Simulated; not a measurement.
## Sn2SeS: input, output and frames of a trajectory

All numbers below come from an electronic-structure code, DFT PBEsol, scalar-relativistic, plane waves, PAW. The runs took a 420 eV cutoff, a shifted (0.5, 0.5, 0.0 steps) 2×2×1 mesh and Fermi–Dirac smearing (0.039 eV). The mesh is coarse. No spin polarisation.

16 atoms, starting at 1.01 times the perfect crystal's volume (space group Pmc2_1, the cell as given, not relaxed at this level); constant energy, velocities drawn at 450 K, fixed cell; 36 steps of 3 fs. The run is short and not equilibrated.

The calculation finished and met its thresholds.

It took 110 s on 4 threads of Arm Neoverse V1, with other jobs on the host, peak memory 0.92 GiB.

Command:
```bash
dft run input.yaml --threads 4 --pin off --max-ram 5120MiB --backend cpu --events-out ev --progress --plain --runs-dir out
```

Input:
```yaml
crystal:
  lattice:
    - [4.0519187477, -4.6672146162, 0.0]
    - [4.0519187477, 4.6672146162, 0.0]
    - [0.0, 0.0, 11.5277987987]
  atoms:
    - { symbol: Sn, position: [0.947306345, 0.052693655, 0.61743549] }
    - { symbol: Sn, position: [0.447306345, 0.552693655, 0.61743549] }
    - { symbol: Sn, position: [0.552693655, 0.447306345, 0.11743549] }
    - { symbol: Sn, position: [0.052693655, 0.947306345, 0.11743549] }
    - { symbol: Sn, position: [0.07071617, 0.42928383, 0.37707226] }
    - { symbol: Sn, position: [0.57071617, 0.92928383, 0.37707226] }
    - { symbol: Sn, position: [0.92928383, 0.57071617, 0.87707226] }
    - { symbol: Sn, position: [0.42928383, 0.07071617, 0.87707226] }
    - { symbol: Se, position: [0.621606285, 0.378393715, 0.35274969] }
    - { symbol: Se, position: [0.121606285, 0.878393715, 0.35274969] }
    - { symbol: Se, position: [0.878393715, 0.121606285, 0.85274969] }
    - { symbol: Se, position: [0.378393715, 0.621606285, 0.85274969] }
    - { symbol: S, position: [0.877734055, 0.622265945, 0.65274356] }
    - { symbol: S, position: [0.377734055, 0.122265945, 0.65274356] }
    - { symbol: S, position: [0.122265945, 0.377734055, 0.15274356] }
    - { symbol: S, position: [0.622265945, 0.877734055, 0.15274356] }
basis:
  ecutwfc: 420
kpoints:
  mp_grid: { grid: [2, 2, 1], shift: [0.5, 0.5, 0.0] }
hamiltonian:
  xc: pbesol
scf:
  occupations: { method: fermi_dirac, width: 0.0388 }
  lower_state_search: "off"
  convergence: { dr2_threshold: 1.0e-07 }
output:
  forces: true
  stress: true
md:
  timestep: 3.0
  n_steps: 36
  ensemble: nve
  temperature: 450.0
  initial_velocities: maxwell_boltzmann
  seed: 72567
```

Output (its end):
```
...
SCF converged after 6 iterations
Free energy (F): -72841.259613 eV
Harris-Foulkes:  -72841.259613 eV  (|F-HF|=1.29e-8)
Internal energy: -72841.259612 eV  (E = F + TS)
E sigma→0 (E₀):  -72841.259613 eV
Entropy (-TS):   -0.000001 eV (-0.000 meV/atom)
Fermi energy:    8.056193 eV
--- Per-component energies (eV) ---
  E_band       = -2480.090827
  E_kinetic    = 2371.512093
  E_local      = -19059.072097  (includes V_loc(G=0)·N_el)
  E_nonlocal   = -2503.130824
  E_hartree    = 10085.089041
  E_xc         = -3830.397128
  E_vxc        = -1512.396343  (∫ρ·V_xc dr)
  E_paw        = -42304.532403  (= ΣΔE_a)
  E_vpaw       = -1947.176705  (= ΣTr[D̂ρ^β])
  E_aug_tail   = -0.002386  (compensation charges beyond the density's cutoff)
  E_ewald      = -17607.286227
  E_core_change = 6.560317  (= ΣΔE_core)
  E_smearing   = -0.000001  (= −TS)
  E_closure    = -0.000000  (closes the sum)
  Σ components = -72841.259613   (vs F -72841.259613, Δ=0.00e0)
--- Forces (eV/Å), atoms counted from 1 ---
  atom   1  Sn    -0.07872504     0.11521270     0.08116299
  atom   2  Sn     0.09713774    -0.26225568     0.11280633
  atom   3  Sn     0.01115737     0.02633588     0.27939615
  atom   4  Sn     0.15790029     0.11691044     0.15993582
  atom   5  Sn    -0.14626734     0.13445404    -0.54512440
  atom   6  Sn    -0.15220476    -0.00112710     0.52041676
  atom   7  Sn    -0.15136660     0.08395813    -0.43870767
  atom   8  Sn     0.23107377     0.03221039     0.02749068
  atom   9  Se     0.12748301    -0.21026307    -0.18821494
  atom  10  Se    -0.05526466     0.19519094    -0.31918217
  atom  11  Se    -0.11945671    -0.13806893    -0.25206870
  atom  12  Se     0.02095036     0.22229427    -0.19144434
  atom  13  S     -0.38717819    -0.03764188     0.04168165
  atom  14  S      0.16340482     0.05650797     0.16244234
  atom  15  S      0.13044862    -0.14187913     0.92425596
  atom  16  S      0.15092333    -0.19183029    -0.37481141
  max |Σ_I F_I| component: 3.51e-5 eV/Å
--- Stress (GPa, compression-positive) ---
       -3.658468       0.027729      -0.262157
        0.027729      -7.136097       0.225825
       -0.262157       0.225826       1.227486
  P = ⅓ Tr σ = -3.1890 GPa (-31.890 kbar)
--- MD trajectory: 36 steps, t = 0.0 → 108.0 fs ---
  final state: T = 436.8 K   F+E_penalty+E_count = -72841.25961295 eV   E_kin = 0.846858 eV
  conserved energy: peak-to-peak 1.017e-3 eV (6.356e-5 eV/atom) over 108.0 fs
```

Frames along the run (Å, eV/Å; dE is the potential energy from the first frame):

```xyz
16
Lattice="4.052 -4.667 0.000 4.052 4.667 0.000 0.000 0.000 11.528" Properties=species:S:1:pos:R:3:forces:R:3 pbc="T T T" time_fs=0.00 dE_eV=0.0000 T_K=450
Sn    4.052   -4.175    7.118    0.000   -0.009    0.135
Sn    4.052    0.492    7.118    0.000   -0.009    0.135
Sn    4.052   -0.492    1.354    0.000    0.009    0.135
Sn    4.052    4.175    1.354    0.000    0.009    0.135
Sn    2.026    1.674    4.347    0.000   -0.183   -0.222
Sn    6.078    1.674    4.347    0.000   -0.183   -0.222
Sn    6.078   -1.674   10.111    0.000    0.183   -0.222
Sn    2.026   -1.674   10.111    0.000    0.183   -0.222
Se    4.052   -1.135    4.066    0.000    0.099    0.461
Se    4.052    3.532    4.066    0.000    0.099    0.461
Se    4.052   -3.532    9.830    0.000   -0.099    0.461
Se    4.052    1.135    9.830    0.000   -0.099    0.461
S     6.078   -1.192    7.525    0.000    0.005   -0.375
S     2.026   -1.192    7.525    0.000    0.005   -0.375
S     2.026    1.192    1.761    0.000   -0.005   -0.375
S     6.078    1.192    1.761    0.000   -0.005   -0.375
16
Lattice="4.052 -4.667 0.000 4.052 4.667 0.000 0.000 0.000 11.528" Properties=species:S:1:pos:R:3:forces:R:3 pbc="T T T" time_fs=9.00 dE_eV=0.0287 T_K=435
Sn    4.053   -4.169    7.117    0.048   -0.163    0.197
Sn    4.043    0.491    7.122    0.156   -0.091    0.117
Sn    4.038   -0.480    1.334    0.000   -0.004    0.252
Sn    4.019    4.186    1.359    0.180   -0.028    0.088
Sn    2.048    1.665    4.339   -0.139   -0.135   -0.010
Sn    6.090    1.674    4.338    0.021   -0.161   -0.394
Sn    6.087   -1.686   10.138   -0.031    0.209   -0.356
Sn    2.016   -1.687   10.108    0.012    0.294   -0.281
Se    4.047   -1.090    4.081    0.094   -0.030    0.363
Se    4.052    3.507    4.071    0.049    0.198    0.454
Se    4.039   -3.514    9.840    0.108   -0.217    0.426
Se    4.057    1.135    9.828   -0.020   -0.153    0.510
S     6.110   -1.253    7.531   -0.069    0.199   -0.310
S     2.086   -1.219    7.492   -0.230    0.073   -0.272
S     2.038    1.218    1.805   -0.100   -0.087   -0.696
S     6.087    1.190    1.692   -0.077    0.096   -0.089
16
Lattice="4.052 -4.667 0.000 4.052 4.667 0.000 0.000 0.000 11.528" Properties=species:S:1:pos:R:3:forces:R:3 pbc="T T T" time_fs=18.00 dE_eV=0.1184 T_K=389
Sn    4.053   -4.165    7.117    0.078   -0.271    0.246
Sn    4.036    0.489    7.127    0.283   -0.107    0.088
Sn    4.025   -0.468    1.315    0.007   -0.016    0.350
Sn    3.987    4.196    1.366    0.358   -0.113    0.036
Sn    2.070    1.655    4.331   -0.255   -0.121    0.183
Sn    6.102    1.674    4.327    0.032   -0.124   -0.504
Sn    6.095   -1.698   10.163   -0.061    0.230   -0.495
Sn    2.006   -1.700   10.103    0.023    0.400   -0.339
Se    4.042   -1.045    4.099    0.159   -0.129    0.250
Se    4.053    3.483    4.079    0.108    0.307    0.433
Se    4.026   -3.498    9.853    0.207   -0.328    0.368
Se    4.061    1.133    9.831   -0.045   -0.216    0.543
S     6.140   -1.308    7.530   -0.104    0.337   -0.211
S     2.140   -1.244    7.452   -0.428    0.078   -0.141
S     2.047    1.242    1.832   -0.177   -0.137   -0.962
S     6.094    1.190    1.620   -0.184    0.211    0.154
16
Lattice="4.052 -4.667 0.000 4.052 4.667 0.000 0.000 0.000 11.528" Properties=species:S:1:pos:R:3:forces:R:3 pbc="T T T" time_fs=24.00 dE_eV=0.1895 T_K=353
Sn    4.054   -4.162    7.118    0.089   -0.320    0.273
Sn    4.032    0.487    7.130    0.352   -0.095    0.071
Sn    4.016   -0.460    1.304    0.017   -0.023    0.401
Sn    3.967    4.203    1.370    0.465   -0.179    0.005
Sn    2.083    1.648    4.326   -0.319   -0.130    0.254
Sn    6.111    1.674    4.318    0.035   -0.097   -0.546
Sn    6.101   -1.704   10.178   -0.080    0.240   -0.578
Sn    2.000   -1.706   10.098    0.032    0.461   -0.373
Se    4.040   -1.016    4.113    0.188   -0.179    0.172
Se    4.054    3.469    4.087    0.146    0.379    0.410
Se    4.019   -3.490    9.865    0.263   -0.392    0.320
Se    4.064    1.130    9.837   -0.064   -0.258    0.552
S     6.159   -1.341    7.526   -0.117    0.401   -0.141
S     2.170   -1.260    7.424   -0.536    0.057   -0.050
S     2.051    1.257    1.838   -0.215   -0.149   -1.056
S     6.096    1.193    1.574   -0.258    0.284    0.287
16
Lattice="4.052 -4.667 0.000 4.052 4.667 0.000 0.000 0.000 11.528" Properties=species:S:1:pos:R:3:forces:R:3 pbc="T T T" time_fs=33.00 dE_eV=0.2770 T_K=308
Sn    4.056   -4.161    7.121    0.096   -0.367    0.308
Sn    4.027    0.484    7.136    0.430   -0.071    0.059
Sn    4.002   -0.448    1.290    0.038   -0.035    0.453
Sn    3.940    4.212    1.376    0.588   -0.261   -0.030
Sn    2.102    1.636    4.320   -0.395   -0.161    0.226
Sn    6.124    1.672    4.301    0.036   -0.056   -0.574
Sn    6.109   -1.713   10.197   -0.108    0.248   -0.675
Sn    1.990   -1.713   10.089    0.050    0.531   -0.414
Se    4.039   -0.974    4.135    0.214   -0.232    0.054
Se    4.056    3.451    4.103    0.194    0.477    0.359
Se    4.011   -3.480    9.884    0.326   -0.465    0.236
Se    4.068    1.124    9.849   -0.093   -0.313    0.542
S     6.184   -1.381    7.518   -0.132    0.464   -0.049
S     2.205   -1.283    7.380   -0.648    0.015    0.082
S     2.053    1.275    1.825   -0.254   -0.138   -1.024
S     6.094    1.203    1.511   -0.342    0.366    0.447
16
Lattice="4.052 -4.667 0.000 4.052 4.667 0.000 0.000 0.000 11.528" Properties=species:S:1:pos:R:3:forces:R:3 pbc="T T T" time_fs=42.00 dE_eV=0.3166 T_K=287
Sn    4.059   -4.161    7.126    0.092   -0.389    0.336
Sn    4.026    0.481    7.143    0.467   -0.068    0.069
Sn    3.989   -0.437    1.278    0.064   -0.046    0.476
Sn    3.916    4.219    1.382    0.638   -0.289   -0.047
Sn    2.117    1.624    4.316   -0.444   -0.191    0.051
Sn    6.137    1.671    4.280    0.033   -0.024   -0.576
Sn    6.116   -1.720   10.212   -0.133    0.246   -0.734
Sn    1.981   -1.717   10.078    0.075    0.566   -0.447
Se    4.039   -0.934    4.157    0.223   -0.261   -0.054
Se    4.061    3.438    4.122    0.220    0.546    0.290
Se    4.005   -3.475    9.906    0.358   -0.505    0.148
Se    4.071    1.115    9.866   -0.119   -0.349    0.504
S     6.207   -1.411    7.509   -0.150    0.493    0.020
S     2.224   -1.305    7.339   -0.690   -0.009    0.199
S     2.048    1.290    1.787   -0.270   -0.106   -0.801
S     6.083    1.222    1.459   -0.363    0.387    0.566
16
Lattice="4.052 -4.667 0.000 4.052 4.667 0.000 0.000 0.000 11.528" Properties=species:S:1:pos:R:3:forces:R:3 pbc="T T T" time_fs=51.00 dE_eV=0.3063 T_K=292
Sn    4.062   -4.164    7.133    0.082   -0.391    0.355
Sn    4.028    0.477    7.149    0.460   -0.103    0.097
Sn    3.976   -0.425    1.270    0.090   -0.052    0.475
Sn    3.897    4.224    1.388    0.611   -0.249   -0.047
Sn    2.130    1.611    4.312   -0.463   -0.197   -0.188
Sn    6.150    1.669    4.256    0.023   -0.002   -0.564
Sn    6.122   -1.726   10.222   -0.154    0.233   -0.755
Sn    1.972   -1.717   10.063    0.106    0.560   -0.476
Se    4.042   -0.896    4.178    0.221   -0.270   -0.144
Se    4.068    3.430    4.144    0.217    0.577    0.206
Se    4.003   -3.474    9.929    0.353   -0.511    0.061
Se    4.072    1.103    9.888   -0.138   -0.355    0.441
S     6.226   -1.428    7.500   -0.175    0.494    0.062
S     2.226   -1.327    7.302   -0.659    0.003    0.301
S     2.037    1.303    1.730   -0.263   -0.074   -0.472
S     6.064    1.250    1.421   -0.312    0.338    0.648
16
Lattice="4.052 -4.667 0.000 4.052 4.667 0.000 0.000 0.000 11.528" Properties=species:S:1:pos:R:3:forces:R:3 pbc="T T T" time_fs=57.00 dE_eV=0.2790 T_K=306
Sn    4.064   -4.168    7.139    0.072   -0.383    0.360
Sn    4.031    0.474    7.154    0.435   -0.145    0.121
Sn    3.968   -0.418    1.266    0.104   -0.050    0.464
Sn    3.887    4.226    1.392    0.561   -0.193   -0.040
Sn    2.137    1.601    4.309   -0.456   -0.182   -0.340
Sn    6.159    1.668    4.238    0.013    0.006   -0.550
Sn    6.126   -1.729   10.226   -0.165    0.220   -0.752
Sn    1.967   -1.716   10.052    0.129    0.535   -0.493
Se    4.045   -0.873    4.192    0.216   -0.268   -0.191
Se    4.074    3.428    4.160    0.200    0.574    0.146
Se    4.004   -3.477    9.945    0.330   -0.497    0.007
Se    4.073    1.092    9.906   -0.144   -0.339    0.387
S     6.236   -1.433    7.495   -0.199    0.481    0.078
S     2.218   -1.342    7.282   -0.604    0.031    0.360
S     2.026    1.310    1.686   -0.246   -0.062   -0.239
S     6.047    1.274    1.405   -0.246    0.274    0.682
16
Lattice="4.052 -4.667 0.000 4.052 4.667 0.000 0.000 0.000 11.528" Properties=species:S:1:pos:R:3:forces:R:3 pbc="T T T" time_fs=66.00 dE_eV=0.2206 T_K=337
Sn    4.068   -4.176    7.151    0.056   -0.355    0.353
Sn    4.037    0.468    7.162    0.379   -0.222    0.157
Sn    3.956   -0.407    1.263    0.116   -0.037    0.438
Sn    3.874    4.229    1.397    0.463   -0.088   -0.020
Sn    2.145    1.585    4.302   -0.421   -0.134   -0.518
Sn    6.172    1.666    4.207   -0.011    0.008   -0.515
Sn    6.130   -1.732   10.228   -0.174    0.194   -0.729
Sn    1.960   -1.710   10.032    0.164    0.468   -0.512
Se    4.052   -0.840    4.211    0.202   -0.258   -0.241
Se    4.084    3.430    4.185    0.155    0.537    0.052
Se    4.008   -3.485    9.968    0.269   -0.455   -0.065
Se    4.072    1.074    9.935   -0.141   -0.284    0.294
S     6.247   -1.431    7.488   -0.244    0.442    0.089
S     2.195   -1.363    7.258   -0.484    0.090    0.434
S     2.004    1.319    1.614   -0.204   -0.062    0.089
S     6.017    1.314    1.393   -0.126    0.155    0.695
16
Lattice="4.052 -4.667 0.000 4.052 4.667 0.000 0.000 0.000 11.528" Properties=species:S:1:pos:R:3:forces:R:3 pbc="T T T" time_fs=75.00 dE_eV=0.1543 T_K=371
Sn    4.072   -4.185    7.164    0.040   -0.305    0.326
Sn    4.046    0.462    7.171    0.316   -0.294    0.183
Sn    3.945   -0.397    1.263    0.111   -0.013    0.406
Sn    3.864    4.231    1.403    0.365    0.011    0.010
Sn    2.150    1.569    4.291   -0.362   -0.066   -0.624
Sn    6.185    1.664    4.173   -0.044    0.002   -0.449
Sn    6.133   -1.733   10.224   -0.175    0.166   -0.692
Sn    1.953   -1.701   10.009    0.196    0.376   -0.510
Se    4.060   -0.810    4.228    0.186   -0.243   -0.265
Se    4.096    3.437    4.210    0.097    0.472   -0.041
Se    4.015   -3.497    9.991    0.185   -0.394   -0.127
Se    4.070    1.053    9.967   -0.122   -0.195    0.190
S     6.253   -1.418    7.484   -0.297    0.380    0.089
S     2.160   -1.383    7.245   -0.341    0.147    0.484
S     1.978    1.328    1.545   -0.144   -0.081    0.374
S     5.984    1.358    1.399   -0.010    0.037    0.647
16
Lattice="4.052 -4.667 0.000 4.052 4.667 0.000 0.000 0.000 11.528" Properties=species:S:1:pos:R:3:forces:R:3 pbc="T T T" time_fs=84.00 dE_eV=0.0911 T_K=403
Sn    4.077   -4.197    7.180    0.022   -0.228    0.280
Sn    4.057    0.453    7.181    0.257   -0.340    0.193
Sn    3.934   -0.386    1.266    0.091    0.013    0.371
Sn    3.856    4.234    1.408    0.285    0.085    0.047
Sn    2.153    1.552    4.277   -0.294    0.006   -0.666
Sn    6.198    1.662    4.137   -0.082   -0.007   -0.327
Sn    6.136   -1.734   10.217   -0.170    0.140   -0.644
Sn    1.948   -1.689    9.982    0.220    0.274   -0.471
Se    4.070   -0.781    4.242    0.167   -0.230   -0.266
Se    4.108    3.448    4.235    0.038    0.392   -0.130
Se    4.023   -3.514   10.013    0.090   -0.322   -0.178
Se    4.066    1.031   10.001   -0.089   -0.083    0.082
S     6.251   -1.396    7.482   -0.353    0.295    0.084
S     2.117   -1.398    7.244   -0.194    0.179    0.497
S     1.948    1.334    1.485   -0.072   -0.112    0.610
S     5.950    1.403    1.420    0.083   -0.060    0.517
16
Lattice="4.052 -4.667 0.000 4.052 4.667 0.000 0.000 0.000 11.528" Properties=species:S:1:pos:R:3:forces:R:3 pbc="T T T" time_fs=90.00 dE_eV=0.0555 T_K=422
Sn    4.080   -4.206    7.191    0.006   -0.160    0.239
Sn    4.066    0.446    7.189    0.222   -0.351    0.188
Sn    3.928   -0.379    1.269    0.071    0.027    0.349
Sn    3.852    4.235    1.412    0.244    0.115    0.076
Sn    2.154    1.541    4.265   -0.248    0.049   -0.665
Sn    6.207    1.661    4.111   -0.108   -0.012   -0.196
Sn    6.136   -1.734   10.209   -0.165    0.124   -0.605
Sn    1.946   -1.681    9.963    0.230    0.207   -0.410
Se    4.078   -0.764    4.250    0.155   -0.223   -0.255
Se    4.117    3.458    4.251    0.004    0.337   -0.185
Se    4.029   -3.526   10.027    0.027   -0.273   -0.206
Se    4.064    1.015   10.024   -0.062   -0.003    0.010
S     6.245   -1.377    7.482   -0.385    0.226    0.077
S     2.085   -1.406    7.250   -0.098    0.179    0.474
S     1.927    1.336    1.452   -0.020   -0.132    0.738
S     5.929    1.433    1.441    0.127   -0.110    0.373
16
Lattice="4.052 -4.667 0.000 4.052 4.667 0.000 0.000 0.000 11.528" Properties=species:S:1:pos:R:3:forces:R:3 pbc="T T T" time_fs=99.00 dE_eV=0.0217 T_K=439
Sn    4.084   -4.220    7.210   -0.027   -0.033    0.165
Sn    4.079    0.434    7.201    0.168   -0.332    0.161
Sn    3.919   -0.369    1.275    0.039    0.036    0.314
Sn    3.848    4.239    1.418    0.196    0.132    0.120
Sn    2.153    1.524    4.243   -0.190    0.101   -0.627
Sn    6.219    1.659    4.071   -0.139   -0.012    0.100
Sn    6.137   -1.733   10.195   -0.157    0.103   -0.533
Sn    1.943   -1.667    9.932    0.236    0.114   -0.247
Se    4.091   -0.740    4.259    0.139   -0.216   -0.227
Se    4.130    3.476    4.274   -0.035    0.261   -0.259
Se    4.038   -3.548   10.045   -0.057   -0.202   -0.237
Se    4.059    0.991   10.059   -0.019    0.116   -0.094
S     6.228   -1.344    7.484   -0.412    0.104    0.063
S     2.036   -1.415    7.269    0.038    0.140    0.371
S     1.896    1.337    1.419    0.058   -0.149    0.873
S     5.900    1.475    1.480    0.159   -0.162    0.055
16
Lattice="4.052 -4.667 0.000 4.052 4.667 0.000 0.000 0.000 11.528" Properties=species:S:1:pos:R:3:forces:R:3 pbc="T T T" time_fs=108.00 dE_eV=0.0259 T_K=437
Sn    4.089   -4.234    7.229   -0.079    0.115    0.081
Sn    4.094    0.419    7.214    0.097   -0.262    0.113
Sn    3.909   -0.358    1.283    0.011    0.026    0.279
Sn    3.845    4.243    1.425    0.158    0.117    0.160
Sn    2.152    1.508    4.218   -0.146    0.134   -0.545
Sn    6.230    1.657    4.033   -0.152   -0.001    0.520
Sn    6.136   -1.732   10.177   -0.151    0.084   -0.439
Sn    1.942   -1.652    9.899    0.231    0.032    0.027
Se    4.105   -0.718    4.267    0.127   -0.210   -0.188
Se    4.143    3.496    4.294   -0.055    0.195   -0.319
Se    4.047   -3.571   10.062   -0.119   -0.138   -0.252
Se    4.055    0.969   10.093    0.021    0.222   -0.191
S     6.201   -1.309    7.486   -0.387   -0.038    0.042
S     1.988   -1.420    7.296    0.163    0.057    0.162
S     1.865    1.335    1.407    0.130   -0.142    0.924
S     5.874    1.513    1.520    0.151   -0.192   -0.375
```